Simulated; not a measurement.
Relaxed structure of C2H4 on the (111) surface of Al, one molecule per 61.8 Å² (the molecule's atoms stand last):

```
CELL_PARAMETERS angstrom
8.44864 0.00000 0.00000
-4.22432 7.31673 0.00000
0.00000 0.00000 22.59886
ATOMIC_POSITIONS crystal
Al 0.22222 0.11111 0.35400
Al 0.22222 0.44444 0.35400
Al 0.22222 0.77778 0.35400
Al 0.55556 0.11111 0.35400
Al 0.55556 0.44444 0.35400
Al 0.55556 0.77778 0.35400
Al 0.88889 0.11111 0.35400
Al 0.88889 0.44444 0.35400
Al 0.88889 0.77778 0.35400
Al 0.44366 0.22071 0.45870
Al 0.44527 0.55570 0.45935
Al 0.44365 0.88914 0.45884
Al 0.77710 0.22162 0.45905
Al 0.77707 0.55567 0.45929
Al 0.77714 0.88768 0.45923
Al 0.11121 0.22165 0.45907
Al 0.11117 0.55565 0.45910
Al 0.11212 0.88914 0.45885
Al 0.66623 0.33292 0.56358
Al 0.66667 0.66675 0.56465
Al 0.66613 0.99995 0.56365
Al 0.99981 0.33296 0.56421
Al 0.00037 0.66664 0.56370
Al 0.00040 0.99985 0.56367
Al 0.33334 0.33295 0.56367
Al 0.33281 0.66669 0.56379
Al 0.33328 0.00000 0.56689
C 0.25230 0.99302 0.69864
C 0.42003 0.01277 0.69861
H 0.12944 0.85842 0.69813
H 0.23183 0.11059 0.70019
H 0.54289 0.14726 0.69987
H 0.44041 0.89505 0.69793
```

Level of theory: DFT PBE+D3(BJ), scalar-relativistic, plane waves, PAW. Settings: cutoff 420 eV, Γ-centred mesh 3×3×1 on the computed 33-atom cell, Gaussian smearing of 0.10 eV; no spin polarisation. The cell repeats along c with a dipole correction in the vacuum.

The slab and the molecular layer are also computed alone at these places.

Question: How does the adsorption energy per molecule split into interaction and deformation?

Answer: E_ads = -0.316 eV: interaction of the rigid parts -0.327 eV, deformation of the slab +0.009 eV, deformation of the molecule with its lateral interactions +0.002 eV.

Question: How much charge moves across the plane at z = 14.29 Å, midway between slab and molecule?

Answer: About 0.02 electrons a cell move down to the slab; half the integral of |Δρ| is 0.22 e.

Wall-clock times, where recorded: PBE+D3(BJ) cell relaxation, 2.6 s on 2 threads; PBE+D3(BJ) single point (3 runs, 6 to 33 atoms), 3.6 to 20 s each on 4 threads; PBE+D3(BJ) relaxation (4 runs, 6 to 33 atoms), 10 s to 6 min each on 4 threads. They ran on various Arm Neoverse and Intel Xeon processors. Launch command of the longest: `dft run input.yaml --threads 4 --pin off --max-ram 10240MiB --backend cpu --events-out ev --progress --plain --runs-dir out`. Each time covers all that its run computed. The hosts were shared, so the times are rough. The program was a development build.
